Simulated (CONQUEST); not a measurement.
SnS2 (Berndtite-2T):

```
Sn S
1.0
     3.63900    0.00000    0.00000
     0.00000    5.86800    0.00000
     0.00000    0.00000    6.30293
Sn S
2 4
Direct
  0.00000 0.00000 0.00000
  0.50000 0.00000 0.50000
  0.00000 0.75000 0.33333
  0.50000 0.75000 0.83333
  0.00000 0.25000 0.66667
  0.50000 0.25000 0.16667
```

| Quantity | Value |
| --- | --- |
| Program | CONQUEST 1.3 |
| Task | single point |
| Functional | PBE |
| Potentials or basis | PseudoDojo NC PBE, DZP, grid cutoff 120 Ha |
| k mesh | 7 × 5 × 4 |
| Occupations | fermi-dirac, width 0.05 eV |
| Spin | no spin polarisation |

On this cell: pressure 5.6 GPa; largest force 0.451 eV/Å; band gap on the k mesh 1.35 eV.

The same run follows on a disturbed copy (atoms moved at random, drawn with an rms of 0.05 Å):

```
Sn S
1.0
     3.63900    0.00000    0.00000
     0.00000    5.86800    0.00000
     0.00000    0.00000    6.30293
Sn S
2 4
Cartesian
  1.7956 0.0265 3.1204
  3.6151 0.0265 6.2719
  0.0087 4.3950 2.0810
  1.8282 4.3950 5.2324
  1.8183 1.4353 1.0593
  3.6378 1.4353 4.2108
```

Problem. What changes?

Solution. The energy moves by +13.8 meV/atom; pressure 6.4 GPa; largest force 1.118 eV/Å; band gap on the k mesh 1.38 eV.

Forces on the atoms (eV/Å):
```
Sn   0.209 -0.889  0.237
Sn   0.209 -0.889  0.237
S   -0.115 -0.209 -0.018
S   -0.115 -0.209 -0.018
S   -0.084  1.092 -0.222
S   -0.084  1.092 -0.222
```

Stress tensor (GPa, compression positive):
```
 6.43  0.12 -0.05
 0.12  5.95 -0.58
-0.05 -0.58  6.91
```

Caveats: the box holds several primitive cells, so bands are folded and the points are those of the box's own zone; spin-orbit coupling is left out, which moves the levels of the heavy elements; an odd mesh through Γ misses points on the zone boundary, where band edges often lie; the basis of atomic orbitals isn't converged, which shifts pressures, moduli and gaps; this functional lacks dispersion, which binds the layers, so the pressure and a relaxed spacing across them are unreliable (some runs).

Timing: of two timed runs behind this (PBE single point), the shorter took 54 s of wall time and the longer 58 s, on one thread of AMD EPYC 9R14 (Zen 4). Launch command: `Conquest`. The hosts were shared with other jobs.
